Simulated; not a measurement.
Relax this structure to zero stress and force, keeping its symmetry:

```
Zr Al Co
1.0
     2.62524    1.51568    4.19630
    -2.62524    1.51568    4.19630
     0.00000   -3.03137    4.19630
Zr Al Co
2 3 1
Direct
  0.62690 0.62690 0.62690
  0.37310 0.37310 0.37310
  0.00000 0.50000 0.00000
  0.50000 0.00000 0.00000
  0.00000 0.00000 0.50000
  0.00000 0.00000 0.00000
```

Method: DFT PBE, scalar-relativistic, plane waves, PAW.

Settings: cutoff 420 eV, Γ-centred mesh 9×9×9 on the computed 6-atom cell, Gaussian smearing of 0.10 eV; collinear spin from starting moments 0 0 0 0 0 -0.32 μB.

Q: What does it relax to?

A: The volume decreases by 0.09 Å³/atom to 16.61 Å³/atom, and the energy falls by 1.7 meV/atom. The cell ends with a moment of 0.00 μB (only this magnetic start was tried). Final structure:
```xyz
6
Lattice="2.6328 1.5201 4.1508 -2.6328 1.5201 4.1508 0.0000 -3.0401 4.1508" Properties=species:S:1:pos:R:3 pbc="T T T"
Zr    0.0000    0.0000    7.8196
Zr    0.0000    0.0000    4.6328
Al   -1.3164    0.7600    2.0754
Al    1.3164    0.7600    2.0754
Al    0.0000   -1.5201    2.0754
Co    0.0000    0.0000    0.0000
```

Course of the relaxation (steps run on the plane waves of an earlier cell, and the basis is chosen afresh near the end, so energy and pressure can step there; trial steps that raised the energy were taken back; energies are free energies):

```csv
step,E − E_final (meV/atom),largest force component (eV/Å),P (GPa),V (Å³/atom)
1,1.7,0.151,-0.72,16.70
2,0.8,0.223,0.33,16.58
3,0.0,0.045,0.05,16.60
4,0.0,0.001,-0.02,16.61
5,0.0,0.001,-0.02,16.61
```

Cost: 1 run of about 2.8 core-minutes, on Intel Xeon Platinum 8488C (Sapphire Rapids) (shared hosts).